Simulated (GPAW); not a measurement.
A run of GPAW 26.7.0:

File run.py:

```python
import json
import numpy as np
from ase import Atoms
from ase.constraints import FixSymmetry
from ase.io import read, write
from ase.optimize import BFGS
from phonopy import Phonopy
from phonopy.structure.atoms import PhonopyAtoms
from gpaw import GPAW, PW

atoms = read('POSCAR')

calc = GPAW(mode=PW(510),
            xc='PBE',
            kpts={'size': (7, 7, 1), 'gamma': True},
            occupations={'name': 'fermi-dirac', 'width': 0.05},
            nbands=46,
            convergence={'density': 1e-06, 'eigenstates': 1e-09},
            maxiter=150,
            txt='gpaw.txt')
atoms.calc = calc
atoms.set_constraint(FixSymmetry(atoms))
BFGS(atoms, trajectory='relax.traj', logfile='-').run(fmax=0.005, steps=40)
atoms.set_constraint()
energy = atoms.get_potential_energy()
forces = atoms.get_forces()
stress = atoms.get_stress()
calc.write('gs.gpw')
write('result.traj', atoms)
print('Cell:', atoms.cell.cellpar().round(4))
print(atoms.get_scaled_positions().round(5))

def force_constants(scale):
    unit = PhonopyAtoms(symbols=atoms.get_chemical_symbols(), cell=atoms.cell[:] * scale**(1 / 3),
                        scaled_positions=atoms.get_scaled_positions())
    ph = Phonopy(unit, supercell_matrix=np.diag([1, 1, 1]), primitive_matrix=np.eye(3), symprec=1e-4)
    ph.generate_displacements(distance=0.01)
    forces = []
    for i, sc in enumerate(ph.supercells_with_displacements):
        a = Atoms(sc.symbols, cell=sc.cell, scaled_positions=sc.scaled_positions, pbc=True)
        c = GPAW(mode=PW(510),
                 xc='PBE',
                 kpts={'size': (7, 7, 1), 'gamma': True},
                 occupations={'name': 'fermi-dirac', 'width': 0.05},
                 nbands=46,
                 convergence={'density': 1e-06, 'eigenstates': 1e-09},
                 maxiter=150,
                 txt=f'disp-{scale:.3f}-{i:02d}.txt')
        a.calc = c
        f = a.get_forces()
        forces.append(f - f.mean(axis=0))
        print(f'displacement {i}: drift', f.mean(axis=0).round(5), flush=True)
    ph.forces = forces
    ph.produce_force_constants()
    ph.symmetrize_force_constants()
    return ph

qpoints = [[0.0, 0.0, 0.0]]
results = {}
for scale in [1.0]:
    ph = force_constants(scale)
    ph.run_qpoints(qpoints)
    nu = ph.qpoints.frequencies * 33.35641  # THz to cm^-1
    results[f'{scale:.3f}'] = nu.tolist()
    for qp, f in zip(qpoints, nu):
        print(scale, np.round(qp, 4), f.round(2))
json.dump(results, open('phonons.json', 'w'))
```

Contents of POSCAR:

```
MoS2
1.0
    3.1845414560      0.0000000000      0.0000000000
   -1.5922707280      2.7578938003      0.0000000000
    0.0000000000      0.0000000000     21.6705347200
Mo S
2 4
Direct
    0.3333333333      0.6666666667      0.8511602300
    0.6666666667      0.3333333333      0.1488397700
    0.6666666667      0.3333333333      0.7796253900
    0.3333333333      0.6666666667      0.0772510000
    0.6666666667      0.3333333333      0.9227490000
    0.3333333333      0.6666666667      0.2203746100
```

Potentials or basis: GPAW PAW data sets (gpaw-data 1.2.1), pw.

Command:

```sh
$ OMP_NUM_THREADS=1 python run.py
```

Hardware: 1 thread of AMD EPYC 7R13 Processor (Zen 3), on a shared host.

Problem. How long does it take, and how much memory?

Solution. Wall time 19 min on 1 thread of AMD EPYC 7R13 Processor (Zen 3) (shared host), peak memory 0.76 GiB. Counts: scf iterations 284, plane waves 5004, bands 46, k points 8.
